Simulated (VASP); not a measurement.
# SnS2 (Berndtite-2T) (P-3m1) in VASP: notebook

Aim: see how the results for SnS2 (Berndtite-2T) move with the level of theory and the settings. Levels: BLYP+D3, PBE, vdW-DF-cx, vdW-DF2. Tasks: relaxation of cell and atoms, single point.

Program: VASP 6.6.1. These are calculated values, not measurements. Logs are shortened: lines on timing, memory, paths and dates and some standing lists are left out, and cuts for length are marked.

### Step 1. The crystal as given

It takes space group P-3m1 (No. 164, trigonal). The conventional cell has a = 3.639 Å, b = 3.639 Å, c = 5.868 Å, α = 90.00°, β = 90.00°, γ = 120.00°. Around Sn (site symmetry -3m) lie 6 S at 2.56 Å. S (site symmetry 3m) is surrounded by 3 Sn at 2.56 Å.

### Step 2. Relaxation of cell and atoms, BLYP+D3

Input file INCAR:

```
SYSTEM = SnS2
AGGAC    = 1.0          
AGGAX    = 1.0          
ALDAC    = 0.0          
ALDAX    = 1.0          
ALGO     = Normal         ! electronic algorithm
EDIFF    = 1E-6           ! SCF threshold, eV
EDIFFG   = -0.01          ! ionic threshold
ENCUT    = 980            ! plane-wave cutoff, eV
GGA      = B5             ! functional
IBRION   = 2              ! ionic algorithm
ISIF     = 3              ! what is computed and relaxed
ISMEAR   = -1             ! smearing method
IVDW     = 11             ! dispersion correction
LASPH    = .TRUE.         ! aspherical terms in the spheres
LCHARG   = .FALSE.        ! write CHGCAR
LREAL    = .FALSE.        ! projectors in reciprocal space
LWAVE    = .FALSE.        ! write WAVECAR
NELM     = 60             ! most SCF steps
NSW      = 60             ! ionic steps
PREC     = Accurate       ! precision mode
SIGMA    = 0.1            ! smearing width, eV
VDW_S6   = 1.0          
VDW_S8   = 1.682        
VDW_SR   = 1.094        
VDW_SR8  = 1.0
```

Input file SnS2.cif:

```cif
data_SnS2
_cell_length_a 3.63900000
_cell_length_b 3.63900000
_cell_length_c 5.86800000
_cell_angle_alpha 90.00000000
_cell_angle_beta 90.00000000
_cell_angle_gamma 120.00000000
_space_group_name_H-M_alt 'P-3m1'
_space_group_name_Hall '-P 3 2"'
_space_group_IT_number 164
loop_
_space_group_symop_operation_xyz
'x,y,z'
'-x,-y,-z'
'-y,x-y,z'
'y,-x+y,-z'
'-x+y,-x,z'
'x-y,x,-z'
'y,x,-z'
'-y,-x,z'
'x-y,-y,-z'
'-x+y,y,z'
'-x,-x+y,-z'
'x,x-y,z'
loop_
_atom_site_label
_atom_site_type_symbol
_atom_site_symmetry_multiplicity
_atom_site_Wyckoff_symbol
_atom_site_fract_x
_atom_site_fract_y
_atom_site_fract_z
_atom_site_occupancy
Sn1 Sn 1 a 0.0000000000 0.0000000000 0.0000000000 1
S1 S 2 d 0.6666666667 0.3333333333 0.7500000000 1
```

Input file KPOINTS:

```
k-points
0
G
  8 8 5
  0 0 0
```

Input file POSCAR:

```
Sn S 
 1.0000000000000000
     3.6389999999999998    0.0000000000000000    0.0000000000000000
    -1.8194999999999990    3.1514664443715721    0.0000000000000000
     0.0000000000000000    0.0000000000000000    5.8680000000000003
 Sn  S  
   1   2
Cartesian
  0.0000000000000000  0.0000000000000000  0.0000000000000000
  1.8195000001819499  1.0504888146854752  4.4009999999999998
 -0.0000000001819495  2.1009776296860974  1.4670000000000007
```

Potentials or basis: VASP PAW PBE potentials, release 64 (Sn_d, S_h).

The run is started by

```sh
$ ase convert -i cif -o vasp SnS2.cif POSCAR
$ cat potpaw_PBE.64/Sn_d/POTCAR potpaw_PBE.64/S_h/POTCAR > POTCAR
$ mpirun -np 1 vasp_std > vasp.out
```

OUTCAR:

```text
SYSTEM = SnS2
   EDIFF = 1E-6
   EDIFFG = -0.01
   ENCUT = 980
   GGA = B5
   IBRION = 2
   ISIF = 3
   ISMEAR = -1
   IVDW = 11
   LASPH = .TRUE.
   LREAL = .FALSE.
   NELM = 60
   NSW = 60
   PREC = Accurate
 IVDW          = 11

 ion  position               nearest neighbor table
   1  0.000  0.000  0.000-   2 2.56   3 2.56   3 2.56   2 2.56   2 2.56   3 2.56
   2  0.667  0.333  0.750-   1 2.56   1 2.56   1 2.56
   3  0.333  0.667  0.250-   1 2.56   1 2.56   1 2.56

  LATTYP: Found a hexagonal cell.
 ALAT       =     3.6390000000
 C/A-ratio  =     1.6125309151

  Lattice vectors:

 A1 = (   3.6390000000,   0.0000000000,   0.0000000000)
 A2 = (  -1.8195000000,   3.1514664444,   0.0000000000)
 A3 = (   0.0000000000,   0.0000000000,   5.8680000000)

Analysis of symmetry for initial positions (statically):
=====================================================================
 Subroutine PRICEL returns:
 Original cell was already a primitive cell.

 Routine SETGRP: Setting up the symmetry group for a
 hexagonal supercell.

 Subroutine GETGRP returns: Found 12 space group operations
 (whereof 12 operations were pure point group operations)
 out of a pool of 24 trial point group operations.

The static configuration has the point symmetry D_3d.

Analysis of symmetry for dynamics (positions and initial velocities):
=====================================================================
 Subroutine PRICEL returns:
 Original cell was already a primitive cell.

 Routine SETGRP: Setting up the symmetry group for a
 hexagonal supercell.

 Subroutine GETGRP returns: Found 12 space group operations
 (whereof 12 operations were pure point group operations)
 out of a pool of 24 trial point group operations.

The dynamic configuration has the point symmetry D_3d.

 Subroutine INISYM returns: Found 12 space group operations
 (whereof 12 operations are pure point group operations),
 and found     1 'primitive' translations

----------------------------------------------------------------------------------------

                                     Primitive cell

  volume of cell :      67.2953

  direct lattice vectors                    reciprocal lattice vectors
     3.639000000  0.000000000  0.000000000     0.274800769  0.158656298  0.000000000
    -1.819500000  3.151466444  0.000000000     0.000000000  0.317312596  0.000000000
     0.000000000  0.000000000  5.868000000     0.000000000  0.000000000  0.170415815

  length of vectors
     3.639000000  3.639000000  5.868000000     0.317312596  0.317312596  0.170415815

  position of ions in fractional coordinates (direct lattice)
     0.000000000  0.000000000  0.000000000
     0.666666667  0.333333333  0.750000000
     0.333333333  0.666666667  0.250000000

  ion indices of the primitive-cell ions
   primitive index   ion index
                 1           1
                 2           2
                 3           3

----------------------------------------------------------------------------------------

 KPOINTS: k-points

Automatic generation of k-mesh.
 Grid dimensions read from file:
 generate k-points for:    8    8    5

 Generating k-lattice:

  Cartesian coordinates                     Fractional coordinates (reciprocal lattice)
     0.034350096  0.019832037  0.000000000     0.125000000  0.000000000  0.000000000
     0.000000000  0.039664075  0.000000000     0.000000000  0.125000000  0.000000000
     0.000000000  0.000000000  0.034083163     0.000000000  0.000000000  0.200000000

  Length of vectors
     0.039664075  0.039664075  0.034083163

  Shift w.r.t. Gamma in fractional coordinates (k-lattice)
     0.000000000  0.000000000  0.000000000

 Subroutine IBZKPT returns following result:
 ===========================================

 Found     40 irreducible k-points:

 Following reciprocal coordinates:
            Coordinates               Weight
  0.000000  0.000000  0.000000      1.000000
  0.125000  0.000000  0.000000      6.000000
  0.250000  0.000000  0.000000      6.000000
  0.375000 -0.000000  0.000000      6.000000
  0.500000  0.000000  0.000000      3.000000
  0.125000  0.125000  0.000000      6.000000
[... 16 lines left out ...]
 -0.125000  0.500000  0.200000     12.000000
  0.250000  0.250000  0.200000     12.000000
 [... further k-points ...]
   k-points           NKPTS =     40   k-points in BZ     NKDIM =     40   number of bands    NBANDS=     17
   number of dos      NEDOS =    301   number of ions     NIONS =      3
   total plane-waves  NPLWV =  96000
   dimension x,y,z NGX =    40 NGY =   40 NGZ =   60
   dimension x,y,z NGXF=    80 NGYF=   80 NGZF=  120
   ions per type =               1   2
   NGX,Y,Z   is equivalent  to a cutoff of  18.27, 18.27, 17.00 a.u.
   NGXF,Y,Z  is equivalent  to a cutoff of  36.55, 36.55, 34.00 a.u.
 SYSTEM =  SnS2
   PREC   = accura    normal or accurate (medium, high low for compatibility)
   ISTART =      0    job   : 0-new  1-cont  2-samecut
   ICHARG =      2    charge: 1-file 2-atom 10-const
   ISPIN  =      1    spin polarized calculation?
   LNONCOLLINEAR =      F non collinear calculations
   LSORBIT =      F    spin-orbit coupling
   LASPH  =      T    aspherical Exc in radial PAW
   ENCUT  =  980.0 eV  72.03 Ry    8.49 a.u.   9.29  9.29 14.98*2*pi/ulx,y,z
   NELM   =     60;   NELMIN=  2; NELMDL= -5     # of ELM steps
   EDIFF  = 0.1E-05   stopping-criterion for ELM
   LREAL  =      F    real-space projection
   EDIFFG = -.1E-01   stopping-criterion for IOM
   NSW    =     60    number of steps for IOM
   IBRION =      2    ionic relax: 0-MD 1-quasi-New 2-CG
   NFREE  =      1    steps in history (QN), initial steepest desc. (CG)
   ISIF   =      3    stress and relaxation
   ISYM   =      2    0-nonsym 1-usesym 2-fastsym
   POTIM  = 0.5000    time-step for ionic-motion
   TEBEG  =    0.0;   TEEND  =   0.0 temperature during run
   PSTRESS=    0.0 pullay stress
   NELECT =      26.0000    total number of electrons
   NUPDOWN=      -1.0000    fix difference up-down
   EMIN   =  10.00;   EMAX   =-10.00  energy-range for DOS
   EFERMI =   0.00;   METHOD = LEGACY
   ISMEAR =    -1;   SIGMA  =   0.10  broadening in eV -4-tet -1-fermi 0-gaus
   EFERMI_NEDOS =   21; number of points for ismear=-14 and -15
   IALGO  =     38    algorithm
   IMIX   =      4    mixing-type and parameters
     AMIX     =   0.40;   BMIX     =  1.00
     AMIX_MAG =   1.60;   BMIX_MAG =  1.00
  volume/ion in A,a.u.               =      22.43       151.38
  Fermi-wavevector in a.u.,A,eV,Ry     =   1.192352  2.253218 19.343434  1.421702
  Thomas-Fermi vector in A             =   2.328392
   LORBIT       =      0    0 simple, 1 ext, 2 COOP (PROOUT), +10 PAW based schemes
   GGA     = B5    functional components
   LHFCALC =     F    Hartree Fock is set to
   AEXX    =    0.0000 exact exchange contribution
   IVDW    =    11    specifies the selected vdW correction
   LEPSILON=     F    determine dielectric tensor
   LRPA    =     F    only Hartree local field effects (RPA)
 conjugate gradient relaxation of ions
 non-spin polarized calculation
  energy-cutoff  :      980.00
  volume of cell :       67.30
 maximum number of plane-waves:      4710
 NGX is ok and might be reduce to    40
   NGX = 19   NGY = 19   NGZ = 29

--------------------------------------- Ionic step        1  -------------------------------------------

 number of electron      26.0000000 magnetization

 Free energy of the ion-electron system (eV)
  ---------------------------------------------------
  ext. energy  EPLUGINS =         0.00000000
  ---------------------------------------------------
  free energy    TOTEN  =       -11.16955350 eV

  energy without entropy =      -11.16939989  energy(sigma->0) =      -11.16947669

------------------------ aborting loop because EDIFF is reached ----------------------------------------

 Edisp (eV)   -1.11927

 E8    (eV) :    -0.7381

  FORCE on cell =-STRESS in cart. coord.  units (eV):
  Direction    XX          YY          ZZ          XY          YZ          ZX
  --------------------------------------------------------------------------------------
  -------------------------------------------------------------------------------------
  Total       2.96805     2.96805     1.89663     0.00000     0.00000    -0.00000
  in kB      70.66377    70.66377    45.15526     0.00000     0.00000    -0.00000
  external pressure =       62.16 kB  Pullay stress =        0.00 kB
[... 100 lines left out ...]
  FREE ENERGIE OF THE ION-ELECTRON SYSTEM (eV)
  ---------------------------------------------------
  free  energy   TOTEN  =       -12.3862596295 eV

  energy  without entropy=      -12.3858126482  energy(sigma->0) =      -12.38603614

[... ionic steps 4 to 9 ...]

--------------------------------------- Ionic step       10  -------------------------------------------

 number of electron      25.9999999 magnetization

------------------------ aborting loop because EDIFF is reached ----------------------------------------

 Edisp (eV)   -1.04409

 E8    (eV) :    -0.6856
[... 71 lines left out ...]
  energy  without entropy=      -12.3918668576  energy(sigma->0) =      -12.39210268

--------------------------------------- Ionic step       12  -------------------------------------------

 number of electron      25.9999999 magnetization

 Free energy of the ion-electron system (eV)
  ---------------------------------------------------
  ext. energy  EPLUGINS =         0.00000000
  ---------------------------------------------------
  free energy    TOTEN  =       -11.34588002 eV

  energy without entropy =      -11.34539412  energy(sigma->0) =      -11.34563707

 E-fermi :   5.4677     XC(G=0):  -8.8828

 val. band max:        4.8821967459   @ k =   0.0000   0.0000   0.0000
 cond. band min:       6.0501176150   @ k =   0.5000   0.0000   0.4000
 fundamental gap:      1.1679208691
 Fermi energy:         5.4677003488

 k-point     1 :       0.0000    0.0000    0.0000
  band No.  band energies     occupation
      1     -16.1907      2.00000
      2     -16.1907      2.00000
      3     -16.1544      2.00000
      4     -16.1368      2.00000
      5     -16.1368      2.00000
      6      -8.5295      2.00000
[... 9 lines left out ...]
     16       9.9376      0.00000
     17       9.9376      0.00000
[... 443 lines left out ...]
      1     -16.2243      2.00000
      2     -16.1868      2.00000
      3     -16.1460      2.00000
      4     -16.1325      2.00000
      5     -16.1125      2.00000
      6      -6.9562      2.00000
[... 9 lines left out ...]
     16      11.0092      0.00000
     17      11.6688      0.00000

 [... further k-points ...]

------------------------ aborting loop because EDIFF is reached ----------------------------------------

 Edisp (eV)   -1.04652

 E8    (eV) :    -0.6872

  FORCE on cell =-STRESS in cart. coord.  units (eV):
  Direction    XX          YY          ZZ          XY          YZ          ZX
  --------------------------------------------------------------------------------------
  -------------------------------------------------------------------------------------
  Total      -0.01693    -0.01693    -0.00691    -0.00000     0.00000    -0.00000
  in kB      -0.37568    -0.37568    -0.15342    -0.00000     0.00000    -0.00000
  external pressure =       -0.30 kB  Pullay stress =        0.00 kB
[... 18 lines left out ...]
  FREE ENERGIE OF THE ION-ELECTRON SYSTEM (eV)
  ---------------------------------------------------
  free  energy   TOTEN  =       -12.3923998691 eV

  energy  without entropy=      -12.3919139684  energy(sigma->0) =      -12.39215692

 reached required accuracy - stopping structural energy minimisation
```

It took 14 min on 1 thread of Intel Xeon Platinum 8488C (Sapphire Rapids), shared host; peak memory 0.39 GiB.

What came out:

- Free energy: -12.3924 eV
- Relaxed volume: 24.07 Å³/atom
- Relaxed cell: a = 3.763 Å, b = 3.763 Å, c = 5.886 Å, α = 90.00°, β = 90.00°, γ = 120.00°
- Space group after relaxing (to 0.05 Å): P-3m1 (No. 164)
- Energy gained by relaxing: 34.5 meV/atom
- Ionic steps: 12
- Pressure after relaxing: 0.0 GPa
- Largest force after relaxing: 0.003 eV/Å
- Band gap on the k mesh: 1.17 eV, indirect (least direct gap 1.21 eV)
- Dispersion energy per atom: -0.349 eV

Forces in eV/Å, atoms in the order of the input:
```
Sn   0.000  0.000  0.000
S    0.000  0.000 -0.003
S    0.000  0.000  0.003
```

The path:
```csv
step,energy change (eV),largest force (eV/Å),pressure (GPa),volume (Å³)
1,0.0000,0.5813,6.22,67.30
2,-0.0414,0.6178,-3.64,76.13
3,-0.0974,0.1604,-0.04,72.06
4,-0.0974,0.1476,0.08,71.96
5,-0.1027,0.0361,0.07,72.15
6,-0.1034,0.0288,0.06,72.25
7,-0.1034,0.0246,0.07,72.25
8,-0.1034,0.0211,0.06,72.24
9,-0.1035,0.0031,-0.07,72.34
10,-0.1035,0.0069,-0.05,72.32
11,-0.1035,0.0061,-0.02,72.29
12,-0.1036,0.0035,-0.03,72.20
```

Final structure:
```
CELL_PARAMETERS angstrom
3.76340 0.00000 0.00000
-1.88170 3.25920 0.00000
0.00000 0.00000 5.88639
ATOMIC_POSITIONS crystal
Sn 0.00000 0.00000 0.00000
S 0.66667 0.33333 0.74828
S 0.33333 0.66667 0.25172
```

Caveat: the PAW data sets were made with another functional, which shifts forces and pressure a little; spin-orbit coupling is left out, which moves the levels of the heavy elements; an odd mesh through Γ misses points on the zone boundary, where band edges often lie.

(Continued in part 2 of 2.)
